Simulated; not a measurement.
InP (F-43m), generalised stacking fault

Theory: DFT PBE, scalar-relativistic, plane waves, PAW. Cutoff 420 eV, Γ-centred 9×9×4 k-points, Gaussian smearing of 0.05 eV. No spin polarisation. Energies are free energies at this smearing, counted from the undisturbed cell; pressure is positive in compression.

Zero of the scan (relaxed at this level):

```xyz
6
Lattice="2.9800 -2.9800 0.0000 2.9800 0.0000 -2.9800 5.9601 5.9601 5.9601" Properties=species:S:1:pos:R:3 pbc="T T T"
In    4.7186   -1.2415   -1.2415
In    4.7186    4.7186    4.7186
In    4.7186    1.7386    1.7386
P     9.1886    3.2286    3.2286
P     3.2286    3.2286    3.2286
P     3.2286    0.2485    0.2485
```

The cut lies on the cell's a–b face, a (1 -1 1) plane (indices in the standard cell, whose axes needn't be the Cartesian ones shown) of area 15.38 Å², between layers 2.58 Å apart. Vector c is tilted by f times 1·a + 0·b (length 4.214 Å) with the atoms' Cartesian places fixed: one unrelaxed fault a cell.

| f | γ (mJ/m²) | shear traction, the slope of γ along the slip (GPa) | gap on the mesh (eV) |
| --- | --- | --- | --- |
| 0.0000 | 0 | 0.0 | 0.44 |
| 0.1000 | 57 | 2.8 | 0.30 |
| 0.2000 | 237 | 5.8 | 0.18 |
| 0.3000 | 529 | 7.7 | 0.16 |
| 0.4000 | 834 | 6.1 | 0.10 |
| 0.5000 | 973 | 0.0 | 0.09 |

By symmetry 0.6000 repeats 0.4000, 0.8000 repeats 0.2000, 0.7000 repeats 0.3000, 0.9000 repeats 0.1000 in energy, with the opposite slope along the path.

Cost: 6 runs of about 7.2 core-minutes in all, on Arm Neoverse V2 (shared hosts).